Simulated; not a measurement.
# Competing collinear orders in BaMn2As2 (I4/mmm)

```
CELL_PARAMETERS angstrom
-2.13184 2.13184 6.69049
2.13184 -2.13184 6.69049
2.13184 2.13184 -6.69049
ATOMIC_POSITIONS crystal
Ba 0.00000 0.00000 0.00000
Mn 0.75000 0.25000 0.50000
Mn 0.25000 0.75000 0.50000
As 0.63808 0.63808 0.00000
As 0.36192 0.36192 0.00000
```

The source of the geometry is a structure from the Materials Project; atoms and cell stay fixed.

Functional, mesh and filling: PBE, 9×9×9 k mesh, Fermi–Dirac smearing of 0.05 eV. PAW means the program on its default frozen-core files; LAPW is all-electron LAPW. Site moments are integrated in spheres about the atoms, whose radii differ between the methods. Start moments of the first PAW run (μB): Mn2 4, Mn3 4.

Energies count from the run that starts all moments parallel. Patterns list the atoms that start with 0.5 μB or more.

```
               start  ΔF PAW (meV/atom)  ΔF LAPW (meV/atom)  largest moment, PAW (μB)  M, PAW (μB/cell)  order at the end, PAW  P, PAW (GPa)
          Mn2↑, Mn3↑                0.0                 0.0                         ?              7.82                   kept          -3.9
          Mn2↑, Mn3↓             -154.4              -154.2                         ?              0.00                   kept          -4.2
no spin polarisation             +341.2                   –                      0.00              0.00                      –         -14.0
```

Problem. Fill in "largest moment, PAW (μB)" for the row "Mn2↑, Mn3↓".

Solution. 3.70.

Problem. What belongs in the row "Mn2↑, Mn3↑", column "largest moment, PAW (μB)"?

Solution. 3.62.

Problem. Map the PAW energies of the orders that kept their pattern on E = −Σ J s_i s_j over ordered pairs, with couplings only between Mn atoms 3.01 Å apart. What J follows?

Solution. Per Mn atom, ΔE = Σ J·(n_parallel state − n_order), where n is the mean of Σ s_i s_j over a shell: Mn2↑, Mn3↓ has ΔE = -386.1 meV and Δn = 8.0. This gives J(3.01 Å) = -48.26 meV, which fits exactly since there are as many orders as couplings. All other shells are lumped into these numbers, so they are effective couplings.

The lowest of these ends as follows. Site moments (μB): Ba1 0.00, Mn2 3.70, Mn3 -3.70, As4 0.00, As5 0.00. Cell moment 0.00 μB. Orders of other supercells weren't tried and can lie lower.

The runs typed with the search for lower states off end where their start leads. Spin–orbit coupling is left out although heavy atoms are present. None of this fixes the real material's magnetic order: only patterns that fit the cell were computed, at zero temperature, with a functional that can overstate moments.

Cost: 5 timed runs behind this (inputs of 5 atoms) took 11 s to 5.6 min of wall time each (median 1.7 min), on 3 threads of Arm Neoverse V1. Launch command: `dft run input.yaml --threads 3 --pin off --max-ram 9216MiB --backend cpu --events-out ev --progress --plain --runs-dir out`. The hosts were shared, so the times are rough. The program was a development build.
